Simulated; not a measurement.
# Fe8N (I4/mmm): equation of state

The task here is to estimate one member of a computed series from the others.

Method: DFT PBE, scalar-relativistic, plane waves, PAW.

These runs use a low cutoff (300 eV) and a coarse mesh on purpose, to show what cheap settings give: their numbers aren't properties of the material.

## The structure to begin with

The structure is tetragonal, space group I4/mmm (No. 139). The conventional cell has a = 5.687 Å, b = 5.687 Å, c = 6.228 Å, α = 90.00°, β = 90.00°, γ = 90.00°. Fe (site symmetry -4m2) is surrounded by 12 Fe at 2.54 to 2.86 Å. Fe (site symmetry 4mm) has 1 N at 1.81 Å as nearest neighbours. Fe (site symmetry m2m) is surrounded by 1 N at 1.95 Å. N (site symmetry 4/mmm) has 6 Fe at 1.81 to 1.95 Å as nearest neighbours.

Coordinates:

```
CELL_PARAMETERS angstrom
-2.84351 2.84351 3.11395
2.84351 -2.84351 3.11395
2.84351 2.84351 -3.11395
ATOMIC_POSITIONS crystal
Fe 0.25000 0.75000 0.50000
Fe 0.29140 0.29140 0.00000
Fe 0.70860 0.70860 0.00000
Fe 0.24201 0.24201 0.48403
Fe 0.24201 0.75799 0.00000
Fe 0.75799 0.24201 0.00000
Fe 0.75799 0.75799 0.51597
Fe 0.75000 0.25000 0.50000
N 0.00000 0.00000 0.00000
```

An earlier run at PBE left this cell at 11.190 Å³/atom and -0.03 GPa (4×4×4 mesh).

Volume factors to run: 0.980, 1.020, 0.960, 1.040.

The first run:

input.yaml reads:

```yaml
crystal:
  lattice:
    - [-2.8244253306, 2.8244253306, 3.0930495015]
    - [2.8244253306, -2.8244253306, 3.0930495015]
    - [2.8244253306, 2.8244253306, -3.0930495015]
  atoms:
    - { symbol: Fe, position: [0.25, 0.75, 0.5], spin: 3.09 }
    - { symbol: Fe, position: [0.2914036655, 0.2914036655, 0.0], spin: 2.12 }
    - { symbol: Fe, position: [0.7085963345, 0.7085963345, 0.0], spin: 2.12 }
    - { symbol: Fe, position: [0.2420142708, 0.2420142708, 0.4840285416], spin: 2.37 }
    - { symbol: Fe, position: [0.2420142708, 0.7579857292, 0.0], spin: 2.37 }
    - { symbol: Fe, position: [0.7579857292, 0.2420142708, 0.0], spin: 2.37 }
    - { symbol: Fe, position: [0.7579857292, 0.7579857292, 0.5159714583], spin: 2.37 }
    - { symbol: Fe, position: [0.75, 0.25, 0.5], spin: 3.09 }
    - { symbol: "N", position: [0.0, 0.0, 0.0] }
basis:
  ecutwfc: 300
  ecutrho_ratio: 4
kpoints:
  mp_grid: { grid: [4, 4, 4] }
hamiltonian:
  xc: pbe
scf:
  occupations: { method: gaussian, width: 0.05 }
output:
  forces: true
  stress: true
  eigenvalues: true
  populations: true
magnetization:
  spin_polarized: true
relax:
  f_tol: 0.01
  max_steps: 40
  cell: { stress_tol: 0.1, fix: [volume] }
```

Run with:

```
$ dft run input.yaml --threads 2 --pin off --max-ram 5120MiB --backend cpu --events-out ev --progress --plain --runs-dir out
```

Steps of the session up to this table: At 0.980 of the relaxed volume; Scaling the volume by 1.020; Scaling the volume by 0.960; Scaling the volume by 1.040.

One table of the session follows, with a row left open; its other results are not shown here.

It belongs to the step «The fit». 

| volume (Å³/atom) | energy (meV/atom) | pressure (GPa) | moment of atom 1 (μB) |
| --- | --- | --- | --- |
| 10.743 | 12.20 | 9.14 | 2.77 |
| 10.966 | 1.40 | 4.28 | 2.79 |
| 11.190 | 0.00 | -0.03 | 2.81 |
| 11.414 | ? | ? | ? |
| 11.638 | 11.29 | -6.06 | 2.89 |

**Question.** Estimate the row for volume (Å³/atom) = 11.414.

Worked estimate for «energy (meV/atom)». A straight line through the neighbours (11.190, 0.00) and (11.638, 11.29) gives 0.00 + (11.29 − 0.00) × (11.414 − 11.190) / (11.638 − 11.190) = 5.64; a parabola fitted to 3 rows on both sides gives 3.30.

**Answer.** energy (meV/atom): 4.36; pressure (GPa): -3.52; moment of atom 1 (μB): 2.84. In «energy (meV/atom)» the line misses by +1.28 and the parabola by -1.06.

To keep in mind: Warnings in the runs' records: cutoff below recommended, stability check not made.

Timing: 5 of the runs behind this (inputs of 9 atoms) took 91 s to 5.3 min of wall time each (median 2.3 min), on 2 threads of Intel Xeon at 2.5 GHz (Skylake/Cascade Lake). The hosts were shared with other jobs. The program was a development build.
